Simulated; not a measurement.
The system is TlI.

```
Tl I
1.0
     4.19800    0.00000    0.00000
     0.00000    4.19800    0.00000
     0.00000    0.00000    4.19800
Tl I
1 1
Direct
  0.00000 0.00000 0.00000
  0.50000 0.50000 0.50000
```

Base run:

```yaml
Program: an electronic-structure code
Functional: r2SCAN
Potentials_or_basis: all-electron LAPW, scalar-relativistic
Cutoff: 128 eV (chosen from the basis error)
Basis_error_allowed: 0.001 eV/atom
k_mesh: 6 × 6 × 6
Occupations: fermi-dirac, width 0.05 eV
Spin: no spin polarisation
```

Its results: band gap on the k mesh 1.96 eV, indirect (least direct gap 2.41 eV); pressure 0.7 GPa.

Problem. The run is repeated on the same cell with these changes: functional from r2SCAN to LDA. What comes out?

Solution. Band gap on the k mesh 1.47 eV, indirect (least direct gap 1.81 eV); pressure -2.1 GPa.

r2SCAN gives the wider gap, since meta-GGAs in the generalised Kohn-Sham scheme recover part of the derivative discontinuity.

Caveats: spin-orbit coupling is left out, which as a rule narrows the gap of such compounds by several tenths of an eV.

Wall-clock times with 2 atoms in the input: LDA band structure, 15 s; r2SCAN band structure, 20 s. They ran on one thread of Arm Neoverse N1. The times give a sense of scale, and aren't a controlled comparison. The hosts were shared, so the times are rough. The program was a development build.
